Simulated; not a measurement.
# Two structures of SnP under several functionals

Plane-wave DFT with scalar-relativistic PAW potentials (420 eV, r2SCAN 500 eV). Each structure was relaxed within its symmetry at each level.
A. I4mm, 2 atoms in the computed cell, a = 3.837 Å, c = 6.078 Å; sites (symmetry × multiplicity) Sn 4mm × 2, P 4mm × 2
B. Fm-3m, 2 atoms in the computed cell, a = 5.551 Å; sites (symmetry × multiplicity) Sn m-3m × 4, P m-3m × 4
(cells at r2SCAN)

Problem. Does the choice of functional change which is lower?

Solution.
```tsv
level	E(B) − E(A) (meV/atom)	V(A) (Å³/atom)	V(B) (Å³/atom)
r2SCAN	9.4	22.37	21.38
PBE	2.6	22.81	21.85
```

No: wherever the difference exceeds numerical noise A is lower; the difference varies by 7 meV/atom between levels. The margin is a few meV per atom, within the functionals' error and close to that of the meshes, so vibrations or another level could turn it.

Run times: 4 timed runs behind this (inputs of 2 atoms) took 19 s to 3.4 min of wall time each, on one thread of Intel Xeon 6975P-C (Granite Rapids), where recorded. Some hosts were shared, and the program was a development build.
